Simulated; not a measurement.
MgNi3C

Computed with an electronic-structure code (plane waves, PAW, 500 eV cutoff): r²SCAN, scalar-relativistic, collinear spin, 8×8×8 k-mesh, Gaussian smearing of 0.05 eV; PAW files: the program's generated set soft_2.

```yaml
crystal:
  lattice:
    - [3.79738, 0.00000, 0.00000]
    - [0.00000, 3.77682, 0.00000]
    - [0.00000, 0.00000, 3.77682]
  atoms:
    - { symbol: Mg, position: [0.00000, 0.00000, 0.00000] }
    - { symbol: Ni, position: [0.00000, 0.50000, 0.50000] }
    - { symbol: Ni, position: [0.50000, 0.00000, 0.50000] }
    - { symbol: Ni, position: [0.50000, 0.50000, 0.00000] }
    - { symbol: C, position: [0.50000, 0.50000, 0.50000] }
```

The chain of runs began from a cell as deposited in COD, expanded in volume.

Magnetic state: ferromagnetic, site spin moments Ni -0.06, 0.21 μB.

The cell is relaxed to zero pressure at this level.

The cell has space group P4/mmm (read at 0.01 Å). In it the stress is 0.00, 0.02, 0.02, 0.00, 0.00, 0.00 GPa and the largest force component 0.000 eV/Å. Each change below starts from this cell, without further relaxation. Stress is in GPa, positive in compression, in the order xx, yy, zz, yz, xz, xy; energies are counted from the cell above and are free energies with the smearing's entropy, which match forces and stress in a metal.

Question: A single strain component, atoms carried along, gave the stress -0.28, -0.01, 0.30, 0.00, 0.00, -0.60. Which component, and about how large?

Answer: An engineering strain of 2 % in xy; the energy changes by 2.2 meV per cell.

The run wasn't fully tested for a lower electronic state. So small a moment in a metal hangs on mesh and smearing, and semilocal functionals can overstate it, so the real crystal may have none. Site moments are of spin, integrated over atomic spheres.

Time and hardware: of two timed runs behind this (inputs of 5 atoms), the shorter took 56 s of wall time and the longer 75 s, on 4 threads of Arm Neoverse V2. Among them: r2SCAN single point, 75 s. Launch command: `dft run input.yaml --threads 4 --pin off --max-ram 7168MiB --backend cpu --events-out ev --progress --plain --runs-dir out`. The hosts were shared, and the program was a development build.
